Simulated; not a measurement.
Input file:

```yaml
crystal:
  lattice:
    - [3.415326, 0.0, 0.0]
    - [0.0, 3.415326, 0.0]
    - [0.0, 0.0, 3.415326]
  atoms:
    - { symbol: Li, position: [0.0, 0.0, 0.0] }
    - { symbol: Mg, position: [0.5, 0.5, 0.5] }
basis:
  ecutwfc: 420
kpoints:
  mp_grid: { grid: [12, 12, 12] }
hamiltonian:
  xc: pbe
scf:
  occupations: { method: gaussian, width: 0.1 }
output:
  forces: true
  stress: true
  eigenvalues: true
relax:
  adjacent_minimum: "off"
  f_tol: 0.005
  max_steps: 80
  cell: { stress_tol: 0.05 }
```

Launched with
```bash
dft run input.yaml --threads 2 --pin off --max-ram 5120MiB --backend cpu --events-out ev --progress --plain --runs-dir out
```

Method: DFT PBE, scalar-relativistic, plane waves, PAW.

Abridged output (iterations and final results):

```
SCF iter   1: F=—  HF=-2128.615873 eV  |F-HF|=—  |Δ(HF+E_count)|=         —  Δρ=5.14e-4  dr2=9.06e-5  ethr=1.77e-3  ⟨swp⟩=5.0  Hψ=5479  notcnv=0
SCF iter   2: F=—  HF=-2128.615665 eV  |F-HF|=—  |Δ(HF+E_count)|=   2.08e-4  Δρ=2.44e-4  dr2=1.84e-5  ethr=6.97e-7  ⟨swp⟩=2.0  Hψ=2106  notcnv=0
SCF iter   3: F=—  HF=-2128.615672 eV  |F-HF|=—  |Δ(HF+E_count)|=   6.72e-6  Δρ=8.39e-5  dr2=2.22e-6  ethr=1.41e-7  ⟨swp⟩=2.0  Hψ=1430  notcnv=0
SCF iter   4: F=-2128.615674 eV  HF=-2128.615674 eV  |F-HF|=6.49e-8  |Δ(HF+E_count)|=   1.75e-6  Δρ=1.67e-5  dr2=4.40e-8  ethr=1.71e-8  ⟨swp⟩=2.0  Hψ=1261  notcnv=0  defer=3
SCF iter   5: F=-2128.615674 eV  HF=-2128.615674 eV  |F-HF|=2.59e-11  |Δ(HF+E_count)|=   3.94e-8  Δρ=3.19e-7  dr2=1.64e-11  ethr=3.38e-10  ⟨swp⟩=2.0  Hψ=1315  notcnv=0  defer=2
SCF iter   6: F=-2128.615674 eV  HF=-2128.615674 eV  |F-HF|=1.36e-12  |Δ(HF+E_count)|=  3.91e-11  Δρ=5.78e-8  dr2=5.22e-13  ethr=1.00e-12  ⟨swp⟩=2.0  Hψ=2897  notcnv=0
SCF 1 converged in 6 iterations: F = -2128.615674 eV  dr2 = 5.22e-13
relax step   1: F+E_penalty+E_count = -2128.61567382 eV  Δ(F+E_penalty+E_count) = +0.000e0 eV  max|allowed force component| = 1.224e-28 eV/Å  Δτ_max = 0.0000 Å  P = +0.385 GPa  Ω = 39.838 Å³  (6 SCF iters, dr2 threshold 1.00e-7 eV, accepted)
Crystal: 2 atoms, lattice volume = 40.399 Å³
Initial density: handed on by an earlier stage of this run
Initial wavefunctions: those handed on with the density
SCF iter   1: F=—  HF=-2128.616401 eV  |F-HF|=—  |Δ(HF+E_count)|=         —  Δρ=1.57e-4  dr2=2.16e-5  ethr=2.30e-7  ⟨swp⟩=2.0  Hψ=7616  notcnv=0
SCF iter   2: F=—  HF=-2128.616358 eV  |F-HF|=—  |Δ(HF+E_count)|=   4.29e-5  Δρ=6.29e-5  dr2=3.23e-6  ethr=1.66e-7  ⟨swp⟩=1.7  Hψ=1015  notcnv=0
SCF iter   3: F=-2128.616354 eV  HF=-2128.616354 eV  |F-HF|=2.46e-8  |Δ(HF+E_count)|=   4.11e-6  Δρ=4.95e-6  dr2=1.06e-8  ethr=1.54e-9  ⟨swp⟩=3.0  Hψ=3421  notcnv=0
SCF 2 converged in 3 iterations: F = -2128.616354 eV  dr2 = 1.06e-8
relax step   2: F+E_penalty+E_count = -2128.61635421 eV  Δ(F+E_penalty+E_count) = -6.804e-4 eV  max|allowed force component| = 3.125e-30 eV/Å  Δτ_max = 0.0000 Å  P = +0.014 GPa  Ω = 40.399 Å³  energy of the carried Pulay correction = -9.543e-6 eV  (3 SCF iters, dr2 threshold 2.00e-7 eV, accepted)
Initial wavefunctions: pseudopotential atomic-orbital guess (no wavefunctions were taken with the density)
SCF iter   1: F=—  HF=-2128.616380 eV  |F-HF|=—  |Δ(HF+E_count)|=         —  Δρ=7.36e-5  dr2=5.69e-8  ethr=2.77e-8  ⟨swp⟩=3.6  Hψ=8154  notcnv=0
SCF iter   2: F=—  HF=-2128.616361 eV  |F-HF|=—  |Δ(HF+E_count)|=   1.90e-5  Δρ=3.68e-5  dr2=1.45e-8  ethr=4.38e-10  ⟨swp⟩=2.0  Hψ=1472  notcnv=0
SCF iter   3: F=—  HF=-2128.616364 eV  |F-HF|=—  |Δ(HF+E_count)|=   2.41e-6  Δρ=1.26e-6  dr2=1.80e-10  ethr=1.11e-10  ⟨swp⟩=1.9  Hψ=1054  notcnv=0
SCF iter   4: F=-2128.616364 eV  HF=-2128.616364 eV  |F-HF|=4.87e-11  |Δ(HF+E_count)|=  8.36e-10  Δρ=3.07e-7  dr2=1.32e-11  ethr=1.00e-12  ⟨swp⟩=6.0  Hψ=3737  notcnv=0
SCF 3 converged in 4 iterations: F = -2128.616364 eV  dr2 = 1.32e-11
SCF converged after 4 iterations
Free energy (F): -2128.616364 eV
Harris-Foulkes:  -2128.616364 eV  (|F-HF|=4.87e-11)
Internal energy: -2128.612835 eV  (E = F + TS)
E sigma→0 (E₀):  -2128.614599 eV
Entropy (-TS):   -0.003529 eV (-1.764 meV/atom)
Fermi energy:    3.722616 eV
--- Per-component energies (eV) ---
  E_band       = -457.893120
  E_kinetic    = 96.322862
  E_local      = -1844.822882  (includes V_loc(G=0)·N_el)
  E_nonlocal   = 62.563520
  E_hartree    = 659.504048
  E_xc         = -38.655061
  E_vxc        = -49.843081  (∫ρ·V_xc dr)
  E_paw        = -313.635248  (= ΣΔE_a)
  E_vpaw       = -41.121801  (= ΣTr[D̂ρ^β])
  E_aug_tail   = 0.000029  (compensation charges beyond the density's cutoff)
  E_ewald      = -749.890104
  E_smearing   = -0.003529  (= −TS)
--- Forces (eV/Å), atoms counted from 1 ---
  atom   1  Li     0.00000000     0.00000000     0.00000000
  atom   2  Mg     0.00000000     0.00000000     0.00000000
--- Stress (GPa, compression-positive) ---
        0.013363       0.000000       0.000000
        0.000000       0.013363       0.000000
        0.000000       0.000000       0.013363
  P = ⅓ Tr σ = 0.0134 GPa (0.134 kbar)
--- Band table (eV; the first three rows and the last of 84) ---
  k-point 0: bands = ["-72.1542", "-42.3894", "-38.9044", "-38.9044", "-38.9044", "-1.8457", "8.7782", "8.7782", "8.7782", "9.5874", "9.5874"]
  k-point 1: bands = ["-72.1542", "-42.3893", "-38.9049", "-38.9044", "-38.9044", "-1.7677", "7.5078", "8.8575", "8.8575", "9.6721", "10.8809"]
  k-point 2: bands = ["-72.1541", "-42.3890", "-38.9061", "-38.9042", "-38.9042", "-1.5350", "5.9978", "9.0950", "9.0950", "9.9250", "12.3669"]
  k-point 83: bands = ["-72.1533", "-42.3844", "-38.9102", "-38.9102", "-38.9102", "6.0188", "6.0188", "6.0188", "6.3144", "6.3144", "6.3144"]
--- Relaxed structure (2 steps of the walk, 2 accepted, 1 SCFs on fresh bases) ---
  F+E_penalty+E_count = -2128.61636354 eV   max|allowed force component| = 1.074e-30 eV/Å   (the final SCF, on the basis selected at the relaxed cell)
  cell:  # Å, volume = 40.3989 Å³
    - [3.43128151, 0.0, 0.0]
    - [0.0, 3.43128151, 0.0]
    - [0.0, 0.0, 3.43128151]
  atoms:
    - { symbol: Li, position: [0.0, 0.0, 0.0] }
    - { symbol: Mg, position: [0.5, 0.5, 0.5] }
```

The relaxation met its thresholds.

It took 1.8 s on 2 threads of Intel(R) Xeon(R) 6975P-C (Granite Rapids), on a shared host, peak memory 0.46 GiB.